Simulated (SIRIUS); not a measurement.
# TePd (P6_3/mmc) in SIRIUS: equation of state, part 2 of 4

SIRIUS 7.12.0. The steps go on from the part before.

**3. Equation of state, PBE, 20.32 Å³/atom (volume scaled by 0.96)**

sirius.json reads:

```json
{
  "control": {
    "processing_unit": "cpu",
    "std_evp_solver_name": "lapack",
    "gen_evp_solver_name": "lapack",
    "verbosity": 2,
    "print_forces": false,
    "ortho_rf": true,
    "use_second_variation": true,
    "rmt_max": 3.0,
    "num_bands_to_print": 24,
    "save_wf": true
  },
  "parameters": {
    "electronic_structure_method": "full_potential_lapwlo",
    "xc_functionals": ["XC_GGA_X_PBE", "XC_GGA_C_PBE"],
    "core_relativity": "dirac",
    "valence_relativity": "iora",
    "num_fv_states": 55,
    "smearing": "fermi_dirac",
    "smearing_width": 0.0018374661,
    "pw_cutoff": 20,
    "gk_cutoff": 3.48,
    "lmax_apw": 10,
    "lmax_rho": 8,
    "lmax_pot": 8,
    "num_mag_dims": 0,
    "auto_rmt": 0,
    "ngridk": [7, 7, 5],
    "shiftk": [0, 0, 0],
    "num_dft_iter": 80,
    "energy_tol": 1e-07,
    "density_tol": 1e-05,
    "use_symmetry": true
  },
  "settings": {"tol_ne": 1e-10},
  "iterative_solver": {"type": "exact"},
  "mixer": {"type": "anderson", "beta": 0.5, "max_history": 8},
  "unit_cell": {
    "lattice_vectors": [[7.7402873312, 0.0, 0.0], [-3.8701436657, 6.7032854615, 0.0], [0.0, 0.0, 10.5734774486]],
    "atom_types": ["Pd", "Te"],
    "atom_files": {"Pd": "Pd.json", "Te": "Te.json"},
    "atoms": {
      "Pd": [[0.0, 0.0, 0.5], [0.0, 0.0, 0.0]],
      "Te": [[0.6666666667, 0.3333333333, 0.75], [0.3333333333, 0.6666666667, 0.25]]
    }
  }
}
```

Pd.json reads:

```json
{
  "name": "palladium",
  "symbol": "Pd",
  "number": 46,
  "mass": 106.42,
  "rmin": 1e-06,
  "rmt": 2.53,
  "nrmt": 800,
  "rinf": 14.72,
  "core": "1s2s2p3s3p3d",
  "valence": [
    {"basis": [{"enu": 0.1, "dme": 0, "n": 0, "auto": 0}, {"enu": 0.1, "dme": 1, "n": 0, "auto": 0}]},
    {"l": 0, "n": 1, "basis": [{"enu": 0.2, "dme": 0, "n": 0, "auto": 0}]},
    {"l": 1, "n": 2, "basis": [{"enu": 0.2, "dme": 0, "n": 0, "auto": 0}]},
    {"l": 2, "n": 3, "basis": [{"enu": 0.2, "dme": 0, "n": 0, "auto": 0}]},
    {"l": 3, "n": 4, "basis": [{"enu": 0.2, "dme": 0, "n": 0, "auto": 0}]}
  ],
  "lo": [
    {"l": 0, "basis": [{"enu": 0.2, "dme": 0, "n": 0, "auto": 0}, {"enu": 0.2, "dme": 1, "n": 0, "auto": 0}]},
    {"l": 0, "basis": [{"enu": -2.77, "dme": 0, "n": 4, "auto": 1}, {"enu": -2.77, "dme": 1, "n": 4, "auto": 1}]},
    {"l": 0, "basis": [{"enu": -2.77, "dme": 1, "n": 4, "auto": 1}, {"enu": 0.2, "dme": 0, "n": 0, "auto": 0}]},
    {"l": 0, "basis": [{"enu": 0.2, "dme": 0, "n": 0, "auto": 0}, {"enu": 2.6996, "dme": 0, "n": 0, "auto": 0}]},
    {"l": 1, "basis": [{"enu": 0.2, "dme": 0, "n": 0, "auto": 0}, {"enu": 0.2, "dme": 1, "n": 0, "auto": 0}]},
    {
      "l": 1,
      "basis": [{"enu": -1.5249, "dme": 0, "n": 4, "auto": 1}, {"enu": -1.5249, "dme": 1, "n": 4, "auto": 1}]
    },
    {"l": 1, "basis": [{"enu": -1.5249, "dme": 1, "n": 4, "auto": 1}, {"enu": 0.2, "dme": 0, "n": 0, "auto": 0}]},
    {"l": 1, "basis": [{"enu": 0.2, "dme": 0, "n": 0, "auto": 0}, {"enu": 3.0746, "dme": 0, "n": 0, "auto": 0}]},
    {"l": 2, "basis": [{"enu": 0.2, "dme": 0, "n": 0, "auto": 0}, {"enu": 0.2, "dme": 1, "n": 0, "auto": 0}]},
    {"l": 2, "basis": [{"enu": 0.2, "dme": 1, "n": 0, "auto": 0}, {"enu": 0.2, "dme": 2, "n": 0, "auto": 0}]},
    {"l": 2, "basis": [{"enu": 0.2, "dme": 0, "n": 0, "auto": 0}, {"enu": 2.6372, "dme": 0, "n": 0, "auto": 0}]},
    {"l": 3, "basis": [{"enu": 0.2, "dme": 0, "n": 0, "auto": 0}, {"enu": 0.2, "dme": 1, "n": 0, "auto": 0}]},
    {"l": 3, "basis": [{"enu": 0.2, "dme": 0, "n": 0, "auto": 0}, {"enu": 2.9184, "dme": 0, "n": 0, "auto": 0}]}
  ],
  "free_atom": [... radial grid and density of the free atom, the start of the SCF ...]
}
```

Te.json reads:

```json
{
  "name": "tellurium",
  "symbol": "Te",
  "number": 52,
  "mass": 127.6,
  "rmin": 1e-06,
  "rmt": 2.53,
  "nrmt": 800,
  "rinf": 14.28,
  "core": "1s2s2p3s3p3d",
  "valence": [
    {"basis": [{"enu": 0.1, "dme": 0, "n": 0, "auto": 0}, {"enu": 0.1, "dme": 1, "n": 0, "auto": 0}]},
    {"l": 0, "n": 1, "basis": [{"enu": 0.0809, "dme": 0, "n": 0, "auto": 0}]},
    {"l": 1, "n": 2, "basis": [{"enu": 0.2, "dme": 0, "n": 0, "auto": 0}]},
    {"l": 2, "n": 3, "basis": [{"enu": 0.2, "dme": 0, "n": 0, "auto": 0}]},
    {"l": 3, "n": 4, "basis": [{"enu": 0.2, "dme": 0, "n": 0, "auto": 0}]}
  ],
  "lo": [
    {
      "l": 0,
      "basis": [{"enu": 0.0809, "dme": 0, "n": 0, "auto": 0}, {"enu": 0.0809, "dme": 1, "n": 0, "auto": 0}]
    },
    {
      "l": 0,
      "basis": [{"enu": -5.5839, "dme": 0, "n": 4, "auto": 1}, {"enu": -5.5839, "dme": 1, "n": 4, "auto": 1}]
    },
    {
      "l": 0,
      "basis": [{"enu": -5.5839, "dme": 1, "n": 4, "auto": 1}, {"enu": 0.0809, "dme": 0, "n": 0, "auto": 0}]
    },
    {
      "l": 0,
      "basis": [{"enu": 0.0809, "dme": 0, "n": 0, "auto": 0}, {"enu": 2.5805, "dme": 0, "n": 0, "auto": 0}]
    },
    {"l": 1, "basis": [{"enu": 0.2, "dme": 0, "n": 0, "auto": 0}, {"enu": 0.2, "dme": 1, "n": 0, "auto": 0}]},
    {
      "l": 1,
      "basis": [{"enu": -3.766, "dme": 0, "n": 4, "auto": 1}, {"enu": -3.766, "dme": 1, "n": 4, "auto": 1}]
    },
    {"l": 1, "basis": [{"enu": -3.766, "dme": 1, "n": 4, "auto": 1}, {"enu": 0.2, "dme": 0, "n": 0, "auto": 0}]},
    {"l": 1, "basis": [{"enu": 0.2, "dme": 0, "n": 0, "auto": 0}, {"enu": 3.0746, "dme": 0, "n": 0, "auto": 0}]},
    {"l": 2, "basis": [{"enu": 0.2, "dme": 0, "n": 0, "auto": 0}, {"enu": 0.2, "dme": 1, "n": 0, "auto": 0}]},
    {
      "l": 2,
      "basis": [{"enu": -1.1102, "dme": 0, "n": 4, "auto": 1}, {"enu": -1.1102, "dme": 1, "n": 4, "auto": 1}]
    },
    {"l": 2, "basis": [{"enu": -1.1102, "dme": 1, "n": 4, "auto": 1}, {"enu": 0.2, "dme": 0, "n": 0, "auto": 0}]},
    {"l": 2, "basis": [{"enu": 0.2, "dme": 0, "n": 0, "auto": 0}, {"enu": 3.4495, "dme": 0, "n": 0, "auto": 0}]},
    {"l": 3, "basis": [{"enu": 0.2, "dme": 0, "n": 0, "auto": 0}, {"enu": 0.2, "dme": 1, "n": 0, "auto": 0}]},
    {"l": 3, "basis": [{"enu": 0.2, "dme": 0, "n": 0, "auto": 0}, {"enu": 2.9184, "dme": 0, "n": 0, "auto": 0}]}
  ],
  "free_atom": [... radial grid and density of the free atom, the start of the SCF ...]
}
```

sirius_start.json reads:

```json
{
  "control": {
    "processing_unit": "cpu",
    "std_evp_solver_name": "lapack",
    "gen_evp_solver_name": "lapack",
    "verbosity": 1,
    "print_forces": false,
    "ortho_rf": true,
    "use_second_variation": true,
    "rmt_max": 3.0,
    "num_bands_to_print": 24,
    "save_wf": false
  },
  "parameters": {
    "electronic_structure_method": "full_potential_lapwlo",
    "xc_functionals": ["XC_LDA_X", "XC_LDA_C_PW"],
    "core_relativity": "dirac",
    "valence_relativity": "iora",
    "num_fv_states": 55,
    "smearing": "fermi_dirac",
    "smearing_width": 0.0055123983,
    "pw_cutoff": 20,
    "gk_cutoff": 2.78,
    "lmax_apw": 10,
    "lmax_rho": 8,
    "lmax_pot": 8,
    "num_mag_dims": 0,
    "auto_rmt": 0,
    "ngridk": [3, 3, 2],
    "shiftk": [0, 0, 0],
    "num_dft_iter": 30,
    "energy_tol": 0.01,
    "density_tol": 0.05,
    "use_symmetry": true
  },
  "settings": {"tol_ne": 1e-10},
  "iterative_solver": {"type": "exact"},
  "mixer": {"type": "anderson", "beta": 0.5, "max_history": 8},
  "unit_cell": {
    "lattice_vectors": [[7.7402873312, 0.0, 0.0], [-3.8701436657, 6.7032854615, 0.0], [0.0, 0.0, 10.5734774486]],
    "atom_types": ["Pd", "Te"],
    "atom_files": {"Pd": "Pd.json", "Te": "Te.json"},
    "atoms": {
      "Pd": [[0.0, 0.0, 0.5], [0.0, 0.0, 0.0]],
      "Te": [[0.6666666667, 0.3333333333, 0.75], [0.3333333333, 0.6666666667, 0.25]]
    }
  }
}
```

Potentials or basis: all-electron FP-LAPW, apw+lo standard.

Run with:

```console
OMP_NUM_THREADS=1 sirius.scf --input=sirius_start.json --output=start.json
OMP_NUM_THREADS=1 sirius.scf --input=sirius.json --output=output.json --task=1
```

Run time: 2.8 min. Hardware: 1 thread of Arm Neoverse V1, shared host; peak memory 0.69 GiB.

The run converged. Its results:

- Free energy: -644578.5156 eV
- Band gap on the k mesh: none (metal or under the smearing width)
- All electrons inside the program's atomic spheres: Te 49.77; Pd 45.08 (radii Pd 2.53, Te 2.53 bohr)

**4. Equation of state, PBE, 20.75 Å³/atom (volume scaled by 0.98)**

Edit sirius.json of step 3 so:

```diff
@@ -39,3 +39,3 @@
   "unit_cell": {
-    "lattice_vectors": [[7.7402873312, 0.0, 0.0], [-3.8701436657, 6.7032854615, 0.0], [0.0, 0.0, 10.5734774486]],
+    "lattice_vectors": [[7.7936703101, 0.0, 0.0], [-3.8968351551, 6.7495164773, 0.0], [0.0, 0.0, 10.6464002869]],
     "atom_types": ["Pd", "Te"],
```

Pd.json reads:

```json
{
  "name": "palladium",
  "symbol": "Pd",
  "number": 46,
  "mass": 106.42,
  "rmin": 1e-06,
  "rmt": 2.53,
  "nrmt": 800,
  "rinf": 14.72,
  "core": "1s2s2p3s3p3d",
  "valence": [
    {"basis": [{"enu": 0.09, "dme": 0, "n": 0, "auto": 0}, {"enu": 0.09, "dme": 1, "n": 0, "auto": 0}]},
    {"l": 0, "n": 1, "basis": [{"enu": 0.19, "dme": 0, "n": 0, "auto": 0}]},
    {"l": 1, "n": 2, "basis": [{"enu": 0.19, "dme": 0, "n": 0, "auto": 0}]},
    {"l": 2, "n": 3, "basis": [{"enu": 0.19, "dme": 0, "n": 0, "auto": 0}]},
    {"l": 3, "n": 4, "basis": [{"enu": 0.19, "dme": 0, "n": 0, "auto": 0}]}
  ],
  "lo": [
    {"l": 0, "basis": [{"enu": 0.19, "dme": 0, "n": 0, "auto": 0}, {"enu": 0.19, "dme": 1, "n": 0, "auto": 0}]},
    {"l": 0, "basis": [{"enu": -2.78, "dme": 0, "n": 4, "auto": 1}, {"enu": -2.78, "dme": 1, "n": 4, "auto": 1}]},
    {"l": 0, "basis": [{"enu": -2.78, "dme": 1, "n": 4, "auto": 1}, {"enu": 0.19, "dme": 0, "n": 0, "auto": 0}]},
    {"l": 0, "basis": [{"enu": 0.19, "dme": 0, "n": 0, "auto": 0}, {"enu": 2.6896, "dme": 0, "n": 0, "auto": 0}]},
    {"l": 1, "basis": [{"enu": 0.19, "dme": 0, "n": 0, "auto": 0}, {"enu": 0.19, "dme": 1, "n": 0, "auto": 0}]},
    {
      "l": 1,
      "basis": [{"enu": -1.5349, "dme": 0, "n": 4, "auto": 1}, {"enu": -1.5349, "dme": 1, "n": 4, "auto": 1}]
    },
    {
      "l": 1,
      "basis": [{"enu": -1.5349, "dme": 1, "n": 4, "auto": 1}, {"enu": 0.19, "dme": 0, "n": 0, "auto": 0}]
    },
    {"l": 1, "basis": [{"enu": 0.19, "dme": 0, "n": 0, "auto": 0}, {"enu": 3.0646, "dme": 0, "n": 0, "auto": 0}]},
    {"l": 2, "basis": [{"enu": 0.19, "dme": 0, "n": 0, "auto": 0}, {"enu": 0.19, "dme": 1, "n": 0, "auto": 0}]},
    {"l": 2, "basis": [{"enu": 0.19, "dme": 1, "n": 0, "auto": 0}, {"enu": 0.19, "dme": 2, "n": 0, "auto": 0}]},
    {"l": 2, "basis": [{"enu": 0.19, "dme": 0, "n": 0, "auto": 0}, {"enu": 2.6272, "dme": 0, "n": 0, "auto": 0}]},
    {"l": 3, "basis": [{"enu": 0.19, "dme": 0, "n": 0, "auto": 0}, {"enu": 0.19, "dme": 1, "n": 0, "auto": 0}]},
    {"l": 3, "basis": [{"enu": 0.19, "dme": 0, "n": 0, "auto": 0}, {"enu": 2.9084, "dme": 0, "n": 0, "auto": 0}]}
  ],
  "free_atom": [... radial grid and density of the free atom, the start of the SCF ...]
}
```

Te.json reads:

```json
{
  "name": "tellurium",
  "symbol": "Te",
  "number": 52,
  "mass": 127.6,
  "rmin": 1e-06,
  "rmt": 2.53,
  "nrmt": 800,
  "rinf": 14.28,
  "core": "1s2s2p3s3p3d",
  "valence": [
    {"basis": [{"enu": 0.09, "dme": 0, "n": 0, "auto": 0}, {"enu": 0.09, "dme": 1, "n": 0, "auto": 0}]},
    {"l": 0, "n": 1, "basis": [{"enu": 0.0709, "dme": 0, "n": 0, "auto": 0}]},
    {"l": 1, "n": 2, "basis": [{"enu": 0.19, "dme": 0, "n": 0, "auto": 0}]},
    {"l": 2, "n": 3, "basis": [{"enu": 0.19, "dme": 0, "n": 0, "auto": 0}]},
    {"l": 3, "n": 4, "basis": [{"enu": 0.19, "dme": 0, "n": 0, "auto": 0}]}
  ],
  "lo": [
    {
      "l": 0,
      "basis": [{"enu": 0.0709, "dme": 0, "n": 0, "auto": 0}, {"enu": 0.0709, "dme": 1, "n": 0, "auto": 0}]
    },
    {
      "l": 0,
      "basis": [{"enu": -5.5939, "dme": 0, "n": 4, "auto": 1}, {"enu": -5.5939, "dme": 1, "n": 4, "auto": 1}]
    },
    {
      "l": 0,
      "basis": [{"enu": -5.5939, "dme": 1, "n": 4, "auto": 1}, {"enu": 0.0709, "dme": 0, "n": 0, "auto": 0}]
    },
    {
      "l": 0,
      "basis": [{"enu": 0.0709, "dme": 0, "n": 0, "auto": 0}, {"enu": 2.5705, "dme": 0, "n": 0, "auto": 0}]
    },
    {"l": 1, "basis": [{"enu": 0.19, "dme": 0, "n": 0, "auto": 0}, {"enu": 0.19, "dme": 1, "n": 0, "auto": 0}]},
    {
      "l": 1,
      "basis": [{"enu": -3.776, "dme": 0, "n": 4, "auto": 1}, {"enu": -3.776, "dme": 1, "n": 4, "auto": 1}]
    },
    {"l": 1, "basis": [{"enu": -3.776, "dme": 1, "n": 4, "auto": 1}, {"enu": 0.19, "dme": 0, "n": 0, "auto": 0}]},
    {"l": 1, "basis": [{"enu": 0.19, "dme": 0, "n": 0, "auto": 0}, {"enu": 3.0646, "dme": 0, "n": 0, "auto": 0}]},
    {"l": 2, "basis": [{"enu": 0.19, "dme": 0, "n": 0, "auto": 0}, {"enu": 0.19, "dme": 1, "n": 0, "auto": 0}]},
    {
      "l": 2,
      "basis": [{"enu": -1.1202, "dme": 0, "n": 4, "auto": 1}, {"enu": -1.1202, "dme": 1, "n": 4, "auto": 1}]
    },
    {
      "l": 2,
      "basis": [{"enu": -1.1202, "dme": 1, "n": 4, "auto": 1}, {"enu": 0.19, "dme": 0, "n": 0, "auto": 0}]
    },
    {"l": 2, "basis": [{"enu": 0.19, "dme": 0, "n": 0, "auto": 0}, {"enu": 3.4395, "dme": 0, "n": 0, "auto": 0}]},
    {"l": 3, "basis": [{"enu": 0.19, "dme": 0, "n": 0, "auto": 0}, {"enu": 0.19, "dme": 1, "n": 0, "auto": 0}]},
    {"l": 3, "basis": [{"enu": 0.19, "dme": 0, "n": 0, "auto": 0}, {"enu": 2.9084, "dme": 0, "n": 0, "auto": 0}]}
  ],
  "free_atom": [... radial grid and density of the free atom, the start of the SCF ...]
}
```

Edit sirius_start.json of step 3 so:

```diff
@@ -39,3 +39,3 @@
   "unit_cell": {
-    "lattice_vectors": [[7.7402873312, 0.0, 0.0], [-3.8701436657, 6.7032854615, 0.0], [0.0, 0.0, 10.5734774486]],
+    "lattice_vectors": [[7.7936703101, 0.0, 0.0], [-3.8968351551, 6.7495164773, 0.0], [0.0, 0.0, 10.6464002869]],
     "atom_types": ["Pd", "Te"],
```

Run with:

```console
OMP_NUM_THREADS=1 sirius.scf --input=sirius_start.json --output=start.json
OMP_NUM_THREADS=1 sirius.scf --input=sirius.json --output=output.json --task=1
```

Run time: 2.8 min. Hardware: 1 thread of Arm Neoverse V1, shared host; peak memory 0.69 GiB.

Results (log left out):

| Item | Value |
| --- | --- |
| Free energy | -644578.6071 eV |
| Band gap on the k mesh | none (metal or under the smearing width) |
| All electrons inside the program's atomic spheres | Te 49.75; Pd 45.04 (radii Pd 2.53, Te 2.53 bohr) |

[end of part 2 of 4]
